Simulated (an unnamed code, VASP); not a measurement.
One calculation of BaO2, two programs

```
CELL_PARAMETERS angstrom
-1.86278 1.90080 3.38930
1.86278 -1.90080 3.38930
1.86278 1.90080 -3.38930
ATOMIC_POSITIONS crystal
Ba 0.00000 0.00000 0.00000
O 0.39070 0.39070 0.00000
O 0.60930 0.60930 0.00000
```

Change from the starting cell: strain -0.0200 x Voigt [1, 0, 0, 0, 0, 0], atoms carried along.

Alike in both runs: task single point; functional PBE; k mesh 10 × 10 × 10; occupations gaussian, width 0.05 eV; no spin polarisation.

|  | VASP | unnamed code |
| --- | --- | --- |
| version | VASP 6.6.1 | unnamed code |
| potentials or method | VASP PAW PBE potentials, release 64 (Ba_sv, O) | scalar-relativistic, plane waves, PAW |
| plane-wave cutoff (eV) | 520 | 420 |
| valence electrons in the cell | 22 | 22 |

|  | VASP | unnamed code | unnamed code less VASP |
| --- | --- | --- | --- |
| gap on the k mesh at the Fermi level (eV) | 2.16 | 2.27 | +0.113 |
| least direct gap on the mesh (eV) | 2.16 | 2.27 | +0.113 |
| pressure (GPa) | 7.0 | 4.7 | -2.38 |
| largest component of the traceless stress (GPa) | 0.82 | 0.76 | -0.061 |
| rms of the force components (eV/Å) | 0.131 | 0.027 | -0.1046 |

Atom by atom the forces differ by 0.105 eV/Å (rms over components).

Caveats: spin-orbit coupling is left out, which moves the levels of the heavy elements. A k mesh can miss the band edges.
